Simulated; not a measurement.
**What DFT gives for K₂PtBr₆**

```yaml
crystal:
  lattice:
    - [0.00000, 5.16806, 5.16806]
    - [5.16806, 0.00000, 5.16806]
    - [5.16806, 5.16806, 0.00000]
  atoms:
    - { symbol: Pt, position: [0.00000, 0.00000, 0.00000] }
    - { symbol: K, position: [0.25000, 0.25000, 0.25000] }
    - { symbol: K, position: [0.75000, 0.75000, 0.75000] }
    - { symbol: Br, position: [0.76000, 0.24000, 0.24000] }
    - { symbol: Br, position: [0.24000, 0.76000, 0.24000] }
    - { symbol: Br, position: [0.24000, 0.76000, 0.76000] }
    - { symbol: Br, position: [0.76000, 0.24000, 0.76000] }
    - { symbol: Br, position: [0.24000, 0.24000, 0.76000] }
    - { symbol: Br, position: [0.76000, 0.76000, 0.24000] }
```

Single point with r2SCAN, no spin polarisation. Cutoff 500 eV, PAW datasets, 5×5×5 Γ-centred k mesh, fermi-dirac filling (width 0.1 eV).

**Question.** Which orbitals make up the band edges?

**Answer.** Within 0.7 eV of the edges, the states project mainly on Br p (88 %) below the gap and on Br p (59 %) and Pt d (35 %) above it.

**Question.** Describe some of the short contacts.

**Answer.** Pt–Br at 2.48 Å: least valence density 0.58 e/Å³ and ELF 0.47 there. K–Br at 3.66 Å: least valence density 0.03 e/Å³ and ELF 0.01 there, so no covalent bond. Both are smooth PAW fields, read partly inside the augmentation spheres.

**Question.** Metal or insulator? Give the gap.

**Answer.** The gap is 1.32 eV, indirect (the least direct gap found is 1.34 eV). A semilocal functional usually gives too small a gap.

**Question.** How is the charge shared?

**Answer.** Bader charges in e: K +0.88, Pt +0.67, Br -0.41. In the mean K gives up most and Br takes most.

**Question.** Is it stable against the elements?

**Answer.** -1.16 eV an atom against the elements' usual phases (free molecules for gases, crystals otherwise, with no correction for O₂ or N₂), so it is bound against them; other compounds may still compete. Relaxing would lower it.

Origin: a database entry at a rescaled volume. Caveats: no spin-orbit coupling, which can shift this gap by tenths of an eV.

Time and hardware: the run behind this (9 atoms in its input) took 1.8 min on one thread (processor not recorded). The program was a development build.
